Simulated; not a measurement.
## SrH4N2: field gradients at two levels of theory

Cell: a COD entry, ions relaxed with PBE at fixed cell.

```cif
data_SrH4N2
_symmetry_space_group_name_H-M 'I4_1/amd:1'
_symmetry_Int_Tables_number 141
_cell_length_a 5.4510
_cell_length_b 5.4510
_cell_length_c 10.9100
_cell_angle_alpha 90.000
_cell_angle_beta 90.000
_cell_angle_gamma 90.000
loop_
_atom_site_label
_atom_site_type_symbol
_atom_site_symmetry_multiplicity
_atom_site_Wyckoff_symbol
_atom_site_fract_x
_atom_site_fract_y
_atom_site_fract_z
Sr Sr 4 a 0.0000 0.0000 0.0000
H H 16 h 0.0000 0.1484 0.7028
N N 8 e 0.0000 0.0000 0.2388
```

One atom of each set is listed; the run and its k-mesh use a cell of 14 atoms with edges of 6.68, 6.68, 6.68 Å.

First run. Computed with an electronic-structure code: DFT, PBE, plane waves and PAW, scalar-relativistic, 420 eV cutoff, Γ-centred 7×7×7 k-points, Fermi–Dirac smearing 0.02 eV.

```
site  V_zz (10²¹ V/m²)     η
  Sr             -4.07  0.00
   H              3.68  0.09
   N             -7.40  0.81
```

Second run. The same atoms and settings, except that the functional is r2SCAN and the cutoff is 500 eV.

Question: Given the first result, estimate the second.

Answer: 

```tsv
site	V_zz	η	change of V_zz
Sr	-4.07	0.00	0.00
H	3.65	0.09	-0.03
N	-7.84	0.79	-0.44
```

The largest change of V_zz is on N, from -7.40 to -7.84. In per cent, |V_zz| changes by 0 on Sr, -1 on H, +6 on N (all sites that start above 0.5).

Without spin–orbit coupling (the program notes it for Sr) the gradients can shift by some per cent, and by up to a factor of two, as the program warns.
For the second run: The largest force is 0.3 eV/Å, so the atoms aren't at the calculated equilibrium and relaxing them would move these values.

Of two timed runs behind this (inputs of 14 atoms), the shorter took 45 s of wall time and the longer 60 s, on one thread of Arm Neoverse V2. Launch command: `dft run input.yaml --threads 1 --pin off --max-ram 2560MiB --backend cpu --events-out ev --progress --plain --runs-dir out`. The hosts were shared, so the times are rough. The program was a development build.
